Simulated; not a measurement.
# LuB2Os3 (P6/mmm): reference runs

Aim: a first look at LuB2Os3 with PBE, on the cell as given and on a disturbed one.

Program: an electronic-structure code. These are calculated values, not measurements. Logs are shortened: lines on timing, memory, paths and dates and some standing lists are left out, and cuts for length are marked.

**1. The crystal as given**

It takes space group P6/mmm (No. 191, hexagonal). Conventional cell: a = 5.455 Å, b = 5.455 Å, c = 3.064 Å, α = 90.00°, β = 90.00°, γ = 120.00°. Around Os (site symmetry mmm) lie 4 B at 2.20 Å. Lu (site symmetry 6/mmm) has 2 Lu at 3.06 Å and 12 Os at 3.13 Å and 6 B at 3.15 Å as nearest neighbours. B (site symmetry -6m2) has 6 Os at 2.20 Å as nearest neighbours.

**2. Single point, PBE**

Input file input.yaml:

```yaml
crystal:
  lattice:
    - [5.455, 0.0, 0.0]
    - [-2.7275, 4.7241685776, 0.0]
    - [0.0, 0.0, 3.064]
  atoms:
    - { symbol: Os, position: [0.0, 0.5, 0.5] }
    - { symbol: Os, position: [0.5, 0.5, 0.5] }
    - { symbol: Os, position: [0.5, 0.0, 0.5] }
    - { symbol: Lu, position: [0.0, 0.0, 0.0] }
    - { symbol: B, position: [0.6666666667, 0.3333333333, 0.0] }
    - { symbol: B, position: [0.3333333333, 0.6666666667, 0.0] }
hamiltonian:
  xc: pbe
  pseudopotentials: { kind: paw }
kpoints:
  mp_grid: { grid: [6, 6, 9] }
scf:
  occupations: { method: fermi_dirac, width: 0.05 }
output:
  forces: true
  stress: true
  eigenvalues: true
  write_density: true
  write_potential: true
  elf: true
  volumetric_format: npy
```

Potentials or basis: built-in PAW.

Launch:

```sh
dft run input.yaml --threads 2 --pin off --max-ram 5120MiB --backend cpu --events-out ev --progress --plain --runs-dir out
```

Output:

```text
Warning: RAYON_NUM_THREADS=2 ignored (pool sized by the plan → 2); use --threads N
Engine: dft, aarch64-unknown-linux-gnu
Pseudopotentials: kind: paw
Pseudopotential: Os, paw, valence charge 16, recommended cutoff 420 eV (normal), Os.paw
Pseudopotential: Lu, paw, valence charge 25, recommended cutoff 420 eV (normal), Lu.paw
Pseudopotential: B, paw, valence charge 3, recommended cutoff 420 eV (normal), B.paw
Functional definition: PBE
  parameter kappa = 0.804
  parameter beta = 0.06672455060314922
  exchange = pbe_x(kappa = kappa, mu = beta*pi^2/3)
  correlation = pbe_c(beta = beta)
Crystal: 6 atoms, lattice volume = 78.960 Å³
Basis set: ecut = 420 eV, 1529 PW (Γ), exchange–correlation on 80×80×48 points (8 copies of the dense FFT grid, shifted against one another)
Bands: 48, of which v1, the nominal top of the filled ones, is band 40 counted from 1 (39 counted from 0)
Symmetry: 24 space group operations
Space group: P6/mmm (ITA 191), of the structure as read, at distance tolerance 4.3e-5 Å
k-points: 35 of 324
Non-local potential: Os, projectors of the file, l = 0: 3, l = 1: 2, l = 2: 2, l = 3: 1
Non-local potential: Lu, projectors of the file, l = 0: 3, l = 1: 2, l = 2: 2, l = 3: 3
Non-local potential: B, projectors of the file, l = 0: 2, l = 1: 2, l = 2: 1
PAW form: soft (Blöchl's): semilocal exchange-correlation on the pseudo side does not see the compensation charge
PAW one-centre angular grid: Os, 590 points (default); XC on 64 Gauss nodes
PAW one-centre angular grid: Lu, 590 points (default); XC on 64 Gauss nodes
PAW one-centre angular grid: B, 110 points (default); XC on 64 Gauss nodes
Initial density: superposition of atomic densities (neutral atoms: chi_scale 0, normalization atom), corrected by the library's trained network
Initial wavefunctions: pseudopotential atomic-orbital guess
Functional: x = pbe(κ = 0.804, μ = 0.2195149727645171), c = pbe(β = 0.06672455060314922)
SCF iter   1: F=—  HF=-49199.741351 eV  |F-HF|=—  |Δ(HF+E_count)|=         —  Δρ=3.25e-3  dr2=8.28e-3  ethr=1.77e-3  ⟨swp⟩=6.1  Hψ=7050  notcnv=0  defer=7
preconditioner: auto → Kerker (q_TF=auto, 2.729 Å⁻¹)  [metal: Δε(μ)=0.034 eV  Ē_g=9.724 eV  σ=0.050 eV  W_gap=0.17  n_scr=32 (ndim 8)  ℏωp=30.4 eV  f_vac=0.000  D(μ)=3.00/eV (n_scr^D=26)]
SCF iter   2: F=—  HF=-49199.735629 eV  |F-HF|=—  |Δ(HF+E_count)|=   5.72e-3  Δρ=1.88e-3  dr2=3.71e-3  ethr=1.05e-5  ⟨swp⟩=3.1  Hψ=4062  notcnv=0  defer=41
SCF iter   3: F=—  HF=-49199.735418 eV  |F-HF|=—  |Δ(HF+E_count)|=   2.10e-4  Δρ=5.31e-4  dr2=2.98e-4  ethr=4.69e-6  ⟨swp⟩=2.1  Hψ=2155  notcnv=0  defer=41
SCF iter   4: F=—  HF=-49199.735410 eV  |F-HF|=—  |Δ(HF+E_count)|=   8.24e-6  Δρ=3.85e-4  dr2=4.53e-5  ethr=3.77e-7  ⟨swp⟩=2.0  Hψ=2867  notcnv=0  defer=41
SCF iter   5: F=—  HF=-49199.735421 eV  |F-HF|=—  |Δ(HF+E_count)|=   1.13e-5  Δρ=1.64e-4  dr2=2.02e-5  ethr=5.73e-8  ⟨swp⟩=3.0  Hψ=3347  notcnv=0  defer=41
SCF iter   6: F=—  HF=-49199.735392 eV  |F-HF|=—  |Δ(HF+E_count)|=   2.92e-5  Δρ=2.89e-5  dr2=6.52e-7  ethr=2.56e-8  ⟨swp⟩=3.0  Hψ=3275  notcnv=0  defer=41
SCF iter   7: F=-49199.735392 eV  HF=-49199.735392 eV  |F-HF|=1.30e-8  |Δ(HF+E_count)|=   5.09e-9  Δρ=1.02e-5  dr2=2.27e-8  ethr=1.27e-10  ⟨swp⟩=17.1  Hψ=18920  notcnv=0
SCF 1 converged in 7 iterations: F = -49199.735392 eV  dr2 = 2.27e-8
SCF converged after 7 iterations
Free energy (F): -49199.735392 eV
Harris-Foulkes:  -49199.735392 eV  (|F-HF|=1.30e-8)
Internal energy: -49199.709209 eV  (E = F + TS)
E sigma→0 (E₀):  -49199.722300 eV
Entropy (-TS):   -0.026184 eV (-4.364 meV/atom)
Fermi energy:    20.448320 eV
--- Per-component energies (eV) ---
  E_band       = -177.526185
  E_kinetic    = 2208.662448
  E_local      = -9128.254982  (includes V_loc(G=0)·N_el)
  E_nonlocal   = 593.111377
  E_hartree    = 3810.979675
  E_xc         = -1085.650759
  E_vxc        = -1190.833815  (∫ρ·V_xc dr)
  E_paw        = -34567.299601  (= ΣΔE_a)
  E_vpaw       = -282.166871  (= ΣTr[D̂ρ^β])
  E_aug_tail   = -0.000227  (compensation charges beyond the density's cutoff)
  E_ewald      = -11031.257141
  E_smearing   = -0.026184  (= −TS)
  E_closure    = -0.000000  (closes the sum)
  Σ components = -49199.735392   (vs F -49199.735392, Δ=0.00e0)
--- Forces (eV/Å), atoms counted from 1 ---
  atom   1  Os     0.00000000    -0.00000000     0.00000000
  atom   2  Os     0.00000000    -0.00000000     0.00000000
  atom   3  Os    -0.00000000     0.00000000     0.00000000
  atom   4  Lu     0.00000000     0.00000000     0.00000000
  atom   5  B      0.00000000     0.00000000     0.00000000
  atom   6  B      0.00000000    -0.00000000     0.00000000
  max |Σ_I F_I| component: 7.40e-17 eV/Å
--- Stress (GPa, compression-positive) ---
        5.791965       0.000000      -0.000000
        0.000000       5.791965      -0.000000
       -0.000000      -0.000000      -2.293554
  P = ⅓ Tr σ = 3.0968 GPa (30.968 kbar)
--- Band table (eV; the first three rows and the last of 35) ---
  k-point 0: bands = ["-65.4580", "-65.4110", "-65.4110", "-35.0980", "-25.5968", "-25.0484", "-25.0484", "-24.9301", "-24.8404", "-24.8404", "-24.6264", "-24.6264", "-24.4694", "-5.7857", "-5.7857", "-5.5353", "8.4618", "13.2944", "13.2944", "14.0922", "14.3068", "14.4635", "15.2199", "16.0644", "16.0644", "16.1521", "16.1722", "16.1722", "16.1842", "16.2237", "16.3577", "16.3577", "18.4886", "18.4886", "19.0981", "19.0981", "19.7058", "19.7058", "20.8035", "20.8035", "21.1584", "21.4715", "21.9350", "23.4037", "24.5463", "24.5463", "25.7742", "25.7742"]
  k-point 1: bands = ["-65.4572", "-65.4103", "-65.4103", "-35.0925", "-25.5943", "-25.0460", "-25.0460", "-24.9514", "-24.8604", "-24.8604", "-24.6246", "-24.6246", "-24.4679", "-5.7760", "-5.7760", "-5.6353", "8.6919", "13.0356", "13.5792", "13.5792", "14.3614", "15.3374", "15.5616", "16.0705", "16.0705", "16.1325", "16.1511", "16.1511", "16.1816", "16.2370", "16.5102", "16.5102", "17.3763", "17.3763", "19.7854", "19.7854", "19.9516", "19.9516", "20.6917", "20.6917", "20.9607", "21.2892", "22.3893", "23.4128", "24.4189", "24.4189", "25.3939", "25.3939"]
  k-point 2: bands = ["-65.4554", "-65.4085", "-65.4085", "-35.0785", "-25.5879", "-25.0400", "-25.0400", "-25.0050", "-24.9105", "-24.9105", "-24.6202", "-24.6202", "-24.4642", "-5.8811", "-5.7512", "-5.7512", "9.3343", "12.0047", "14.3263", "14.3459", "14.3459", "15.6985", "16.0297", "16.0297", "16.0980", "16.1410", "16.1410", "16.1744", "16.1857", "16.2654", "16.2654", "16.7776", "16.9158", "16.9158", "19.7783", "19.7783", "19.9993", "19.9993", "20.5077", "20.8120", "20.8120", "21.0198", "23.4358", "23.6081", "23.9824", "23.9824", "25.7368", "25.7368"]
  k-point 34: bands = ["-65.4285", "-65.4285", "-65.4051", "-35.0519", "-25.2686", "-25.2686", "-25.0549", "-25.0549", "-25.0036", "-24.9267", "-24.7190", "-24.5765", "-24.5765", "-6.3059", "-5.6985", "-5.6985", "11.8213", "11.8213", "13.6994", "13.6994", "14.8391", "16.0377", "16.0508", "16.0781", "16.0781", "16.1145", "16.1145", "16.1775", "16.4153", "16.4153", "16.5028", "16.8272", "16.8272", "17.1811", "19.1257", "19.4286", "19.4286", "19.6914", "19.6914", "20.6908", "21.4632", "21.8093", "21.8093", "23.3159", "25.2075", "25.2075", "26.0295", "26.0295"]
```

Wall time 7.3 s (2 threads of Arm Neoverse V1, shared host); peak memory 0.44 GiB.

Results:

```
Free energy            : -49199.7354 eV
Pressure               : 3.1 GPa
Band gap on the k mesh : none (metal or under the smearing width)
```

Stress tensor (GPa, compression positive):
```
 5.79  0.00  0.00
 0.00  5.79  0.00
 0.00  0.00 -2.29
```

Levels at points of the mesh, in eV from the Fermi level:
```tsv
k point	band 37	band 38	band 39	band 40	band 41	band 42
(0.00, 0.00, 0.00)	-0.74	-0.74	0.36	0.36	0.71	1.02
(0.00, -0.50, 0.00)	-1.07	-0.86	-0.80	-0.32	0.56	0.83
```

**3. Single point, PBE (atoms moved at random, drawn with an rms of 0.05 Å)**

Input file input.yaml:

```yaml
crystal:
  lattice:
    - [5.455, 0.0, 0.0]
    - [-2.7275, 4.7241685776, 0.0]
    - [0.0, 0.0, 3.064]
  atoms:
    - { symbol: Os, position: [-0.003395, 0.500503, 0.497362] }
    - { symbol: Os, position: [0.493415, 0.497265, 0.503353] }
    - { symbol: Os, position: [0.505165, -0.000195, 0.496138] }
    - { symbol: Lu, position: [-0.00192, 0.003442, 0.002708] }
    - { symbol: B, position: [0.667221, 0.339811, -0.007818] }
    - { symbol: B, position: [0.331992, 0.662346, -0.017968] }
hamiltonian:
  xc: pbe
  pseudopotentials: { kind: paw }
kpoints:
  mp_grid: { grid: [6, 6, 9] }
scf:
  occupations: { method: fermi_dirac, width: 0.05 }
output:
  forces: true
  stress: true
  eigenvalues: true
```

Potentials or basis: built-in PAW.

Launch:

```sh
dft run input.yaml --threads 2 --pin off --max-ram 5120MiB --backend cpu --events-out ev --progress --plain --runs-dir out
```

Output:

```text
Warning: RAYON_NUM_THREADS=2 ignored (pool sized by the plan → 2); use --threads N
[... 10 set-up lines as earlier in the session ...]
Crystal: 6 atoms, lattice volume = 78.960 Å³
[... 51 lines left out ...]
  atom   3  Os    -0.25278732     0.06375107    -0.18742915
  atom   4  Lu     0.14478765    -0.11667573    -0.04897442
  atom   5  B     -0.00157810    -0.32034752     0.21292715
  atom   6  B     -0.28497913     0.33371474     0.77032795
  max |Σ_I F_I| component: 4.80e-5 eV/Å
--- Stress (GPa, compression-positive) ---
        7.114796      -0.373213      -0.152964
       -0.373212       5.102510       0.065179
       -0.152964       0.065179      -1.984888
  P = ⅓ Tr σ = 3.4108 GPa (34.108 kbar)
--- Band table (eV; the first three rows and the last of 164) ---
  k-point 0: bands = ["-65.4627", "-65.4215", "-65.3940", "-35.0967", "-25.5980", "-25.0542", "-25.0431", "-24.9383", "-24.8586", "-24.8133", "-24.6284", "-24.6261", "-24.4694", "-5.7880", "-5.7828", "-5.5339", "8.4625", "13.2659", "13.3187", "14.0630", "14.2934", "14.5097", "15.2146", "16.0643", "16.0654", "16.1529", "16.1727", "16.1728", "16.1844", "16.2223", "16.3305", "16.3950", "18.4420", "18.4807", "19.0310", "19.1689", "19.6931", "19.7429", "20.7483", "20.8385", "21.1287", "21.5361", "21.9380", "23.3856", "24.5192", "24.5573", "25.7046", "25.8892"]
  k-point 1: bands = ["-65.4619", "-65.4208", "-65.3933", "-35.0912", "-25.5955", "-25.0519", "-25.0408", "-24.9596", "-24.8786", "-24.8331", "-24.6266", "-24.6244", "-24.4679", "-5.7782", "-5.7731", "-5.6340", "8.6923", "13.0339", "13.5573", "13.5967", "14.3576", "15.3323", "15.5688", "16.0703", "16.0717", "16.1333", "16.1487", "16.1545", "16.1823", "16.2368", "16.4803", "16.5499", "17.3307", "17.4085", "19.7416", "19.7687", "19.9299", "20.0041", "20.6661", "20.7115", "20.9330", "21.3495", "22.3923", "23.3955", "24.3993", "24.4265", "25.3757", "25.4446"]
  k-point 2: bands = ["-65.4601", "-65.4190", "-65.3915", "-35.0771", "-25.5892", "-25.0459", "-25.0348", "-25.0131", "-24.9291", "-24.8829", "-24.6222", "-24.6201", "-24.4642", "-5.8799", "-5.7535", "-5.7483", "9.3339", "12.0072", "14.2858", "14.3430", "14.3785", "15.6955", "16.0137", "16.0416", "16.0986", "16.1383", "16.1450", "16.1750", "16.1860", "16.2412", "16.2899", "16.7650", "16.8881", "16.9706", "19.7155", "19.8180", "19.9809", "20.0027", "20.4887", "20.7891", "20.8260", "21.0642", "23.4217", "23.6083", "23.9808", "23.9846", "25.7178", "25.7737"]
  k-point 163: bands = ["-65.4382", "-65.4324", "-65.3898", "-35.0506", "-25.3681", "-25.1721", "-25.0709", "-25.0624", "-24.9790", "-24.9442", "-24.6990", "-24.6458", "-24.5082", "-6.3061", "-5.7034", "-5.6942", "11.4820", "12.0780", "12.9975", "14.5603", "15.0355", "15.6869", "16.0290", "16.0369", "16.1055", "16.1146", "16.1291", "16.1463", "16.1735", "16.2430", "16.3953", "17.4271", "17.5201", "17.7176", "18.3668", "18.4078", "19.0465", "19.6628", "20.2424", "20.6500", "21.5332", "22.1290", "22.7598", "23.4482", "23.7847", "25.3837", "26.1082", "26.4298"]
```

Wall time 46 s (2 threads of Arm Neoverse V1, shared host); peak memory 0.67 GiB.

Results:

```yaml
Free_energy: -49199.6923 eV
Pressure: 3.4 GPa
Largest_force: 0.887 eV/Å
Band_gap_on_the_k_mesh: none (metal or under the smearing width)
```

Forces on the atoms (eV/Å):
```
Os   0.085  0.169 -0.248
Os   0.310 -0.129 -0.499
Os  -0.253  0.064 -0.187
Lu   0.145 -0.117 -0.049
B   -0.002 -0.320  0.213
B   -0.285  0.334  0.770
```

Spin-orbit coupling is left out, which matters for the levels of Lu, Os.
